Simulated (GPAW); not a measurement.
Wanted: an ASE script for a GPAW 26.7.0 run.

* Task: equation of state
* Functional: LDA
* Potentials or basis: the program's PAW data sets (release 1.2.1) made for this functional
* Cutoff: 600 eV
* Basis: pw
* k mesh: 9 × 9 × 9
* Occupations: fermi-dirac, width 0.05 eV
* Spin: collinear spin, ferromagnetic start
* Starting moments: [2.0, 1.0] μB
* Maxiter: 150
* Eos scales: [0.94, 0.96, 0.98, 1.0, 1.02, 1.04, 1.06]

TiCo:

```xyz
2
Lattice="2.9861 0.0000 0.0000 0.0000 2.9861 0.0000 0.0000 0.0000 2.9861" Properties=species:S:1:pos:R:3 pbc="T T T"
Co    1.4931    1.4931    1.4931
Ti    0.0000    0.0000    0.0000
```

The cell comes from a database or a generator and needn't be the stable form of this composition.

These files were run (other wordings do the same):

run.py

```python
from ase import Atoms
from ase.eos import EquationOfState
from ase.io import Trajectory
from ase.units import GPa
from gpaw import GPAW, PW

atoms = Atoms(['Co', 'Ti'],
              cell=[[2.98611099, 0.0, 0.0],
                    [0.0, 2.98611099, 0.0],
                    [0.0, 0.0, 2.98611099]],
              scaled_positions=[[0.5, 0.5, 0.5],
                                [0.0, 0.0, 0.0]],
              pbc=True)
atoms.set_initial_magnetic_moments([2.0, 1.0])

traj = Trajectory('eos.traj', 'w')
volumes, energies = [], []
for x in [0.94, 0.96, 0.98, 1.0, 1.02, 1.04, 1.06]:
    a = atoms.copy()
    a.set_cell(atoms.cell * x**(1 / 3), scale_atoms=True)
    calc = GPAW(mode=PW(600),
                xc='LDA',
                kpts={'size': (9, 9, 9), 'gamma': True},
                occupations={'name': 'fermi-dirac', 'width': 0.05},
                nbands=23,
                convergence={'density': 1e-05, 'energy': 1e-05},
                maxiter=150,
                txt=f'eos-{x:.2f}.txt')
    a.calc = calc
    energies.append(a.get_potential_energy(force_consistent=True))
    volumes.append(a.get_volume())
    p = -a.get_stress()[:3].mean() / GPa
    calc.write(f'eos-{x:.2f}.gpw')
    traj.write(a)
    print(f'{x:.2f} {volumes[-1]:10.4f} A^3 {energies[-1]:14.6f} eV {p:9.3f} GPa', flush=True)

v0, e0, B = EquationOfState(volumes, energies, eos='birchmurnaghan').fit()
print(f'V0 = {v0:.4f} A^3, E0 = {e0:.6f} eV, B0 = {B / GPa:.2f} GPa')
```

Potentials or basis: the program's PAW data sets (release 1.2.1) made for this functional, pw.

Launch:

```console
$ OMP_NUM_THREADS=1 python run.py
```

It gave:

```
Equilibrium volume : 12.30 Å³/atom (rough: see the caveat)
Bulk modulus       : 211 GPa (rough)
```

Caveat: the minimum lies near or beyond the end of the volumes run.

Wall time 4.9 min on 1 thread of Arm Neoverse V2 (shared host), peak memory 0.28 GiB.
